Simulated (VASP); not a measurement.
Here is a VASP 6.6.1 calculation.

File INCAR:

```
  ALGO = Normal
  EDIFF = 1E-7
  ENCUT = 520
  GGA = PE
  ISIF = 2
  ISMEAR = -5
  LASPH = True
  LCHARG = False
  LREAL = False
  LWAVE = False
  NBANDS = 26
  NELM = 100
  PREC = Accurate
  SIGMA = 0.1
```

KPOINTS

```
k-points
0
Gamma
  4 4 2
```

The input POSCAR:

```
AgI
1.0
    4.3878617290      0.0000000000      0.0000000000
    0.0000000000      4.3878617290      0.0000000000
    0.0000000000      0.0000000000      6.5212642968
Ag I
2 2
Direct
    0.0000000000      0.0000000000      0.0000000000
    0.5000000000      0.5000000000      0.0000000000
    0.0000000000      0.5000000000      0.7208167600
    0.5000000000      0.0000000000      0.2791832400
```

Potentials or basis: VASP PAW PBE potentials, release 64 (Ag, I).

The run is started by

```sh
$ cat potpaw_PBE.64/Ag/POTCAR potpaw_PBE.64/I/POTCAR > POTCAR
$ mpirun -np 1 vasp_std > vasp.out
```

Q: Estimate the band gap on the k mesh.

A: 1.46 eV, direct.

Q: Predict the largest force.

A: 0.452 eV/Å.

Q: Estimate the pressure.

A: 2.9 GPa.

Stress tensor (GPa, compression positive):
```
2.87 0.00 0.00
0.00 2.87 0.00
0.00 0.00 2.95
```

Caveat: the k mesh is coarse (spacing up to 0.48 Å⁻¹), so the values aren't converged; spin-orbit coupling is left out, which moves the levels of the heavy elements; this functional lacks dispersion, which binds the layers, so the pressure and a relaxed spacing across them are unreliable. Expect the measured gap to be larger: semilocal functionals such as PBE lack the derivative discontinuity.

Cost: the PBE single point behind this (4 atoms in its input) took 29 s of wall time on one MPI rank of Intel Xeon 6975P-C (Granite Rapids). The host was shared with other jobs, which can slow a run.
